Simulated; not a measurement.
Wanted: the native input for a run.

| Quantity | Value |
| --- | --- |
| Task | single point |
| Functional | PBE |
| Potentials or basis | built-in PAW |
| Cutoff | 420 eV (not typed: the program's choice for these potentials) |
| k mesh | 6 × 6 × 7 |
| Occupations | fermi-dirac, width 0.05 eV |
| Spin | no spin polarisation |

The system is LaN.

```
La N
1.0
     4.45848    0.00000    0.00000
     0.00000    4.45848    0.00000
     0.00000    0.00000    3.75611
La N
2 2
Direct
  0.00000 0.50000 0.73851
  0.50000 0.00000 0.26149
  0.00000 0.00000 0.00000
  0.50000 0.50000 0.00000
```

The cell comes from a database or a generator and needn't be the stable form of this composition.

The input as run:

input.yaml

```yaml
crystal:
  lattice:
    - [4.458485, 0.0, 0.0]
    - [0.0, 4.458485, 0.0]
    - [0.0, 0.0, 3.756109]
  atoms:
    - { symbol: La, position: [0.0, 0.5, 0.73851] }
    - { symbol: La, position: [0.5, 0.0, 0.26149] }
    - { symbol: "N", position: [0.0, 0.0, 0.0] }
    - { symbol: "N", position: [0.5, 0.5, 0.0] }
hamiltonian:
  xc: pbe
  pseudopotentials: { kind: paw }
kpoints:
  mp_grid: { grid: [6, 6, 7] }
scf:
  occupations: { method: fermi_dirac, width: 0.05 }
output:
  forces: true
  stress: true
  eigenvalues: true
```

Potentials or basis: built-in PAW.

Launch:

```bash
$ dft run input.yaml --threads 2 --pin off --max-ram 5120MiB --backend cpu --events-out ev --progress --plain --runs-dir out
```

It gave:

```
Pressure               : 0.0 GPa
Largest force          : 0.021 eV/Å
Band gap on the k mesh : 1.69 eV, indirect (least direct gap 1.96 eV)
```

Caveat: odd divisions of the mesh miss points on the zone boundary, where band edges often lie, so the gap on the mesh can be too wide; spin-orbit coupling is left out, which moves the levels of the heavy elements.

Run time: 3.1 s on 2 threads of Intel(R) Xeon(R) Processor @ 2.70GHz, with other jobs on the host, peak memory 0.39 GiB.
